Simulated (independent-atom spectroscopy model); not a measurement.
# YbZn₂Sb₂: electron backscattering and penetration

Material: YbZn₂Sb₂, density 7.024 g/cm³ (from a DFT-relaxed cell). Simulated by single-scattering Monte Carlo in a thick homogeneous target (6000 tracks per energy, so values carry statistical noise): Dirac partial-wave elastic cross sections of free atoms and continuous slowing down by the Joy-Luo formula, without straggling or secondary electrons. Tracks are followed down to 3 % of the beam energy or 100 eV, whichever is larger.

Beam tilt 0° from the normal.

```tsv
beam (keV)	backscatter coefficient	mean exit energy / beam energy	depth holding 99 % of tracks (nm)	median deposition depth (nm)	radius holding 90 % of exits (nm)
10	0.39	0.73	460	140	240
20	0.40	0.74	1300	400	730
30	0.41	0.74	2600	760	1400
```

Run: 1.4 s of CPU time on 1 thread of Intel(R) Xeon(R) Processor @ 2.60GHz (shared host), peak memory 0.87 GiB.
